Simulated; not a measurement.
# MgPd3 under changes of volume

One of the cells (15.289 Å³/atom); the others are scaled copies at fixed shape and fractional positions:

```xyz
4
Lattice="-1.9881 1.9881 3.8681 1.9881 -1.9881 3.8681 1.9881 1.9881 -3.8681" Properties=species:S:1:pos:R:3 pbc="T T T"
Pd    1.9881    0.0000    1.9341
Pd    0.0000    1.9881    1.9341
Pd    0.0000    0.0000    3.8681
Mg    0.0000    0.0000    0.0000
```

The cell comes from a database or a generator and needn't be the stable form of this composition.

```yaml
Program: an electronic-structure code
Functional: PBE
Potentials_or_basis: built-in PAW
Cutoff: "420 eV (not typed: the program's choice for these potentials)"
k_mesh: 9 × 9 × 9
Occupations: fermi-dirac, width 0.05 eV
Spin: no spin polarisation
```

| volume (Å³/atom) | energy over the lowest point (meV/atom) | pressure (GPa) |
| --- | --- | --- |
| 14.372 | 52.74 | 14.1 |
| 14.678 | 29.67 | 10.2 |
| 14.983 | 13.70 | 6.7 |
| 15.289 | 4.05 | 3.6 |
| 15.595 | 0.00 | 0.8 |
| 15.901 | ? | ? |
| 16.207 | 6.26 | -3.8 |

Question: What does the run at 15.901 Å³/atom give?

Answer: Energy over the lowest point 0.92 meV/atom; pressure -1.7 GPa.

Worked out: A Birch-Murnaghan fit of order 3 (a polynomial in V^(-2/3)) to the other rows has its minimum at 15.69 Å³/atom with B0 = V·E''(V) = 129 GPa and B' = 5.1 at fixed shape and positions, which overstates the stiffness. It gives 0.92 meV/atom at 15.901 Å³/atom, against the run's 0.92, and -dE/dV = -1.7 GPa, against -1.7.

Energies are extrapolated to zero smearing.

Cost: 7 timed runs behind this (PBE single point; inputs of 4 atoms) took 4 to 4.8 s of wall time each (median 4.2 s), on 2 threads of Arm Neoverse V1. Launch command: `dft run input.yaml --threads 2 --pin off --max-ram 5120MiB --backend cpu --events-out ev --progress --plain --runs-dir out`. The hosts were shared, and the program was a development build.
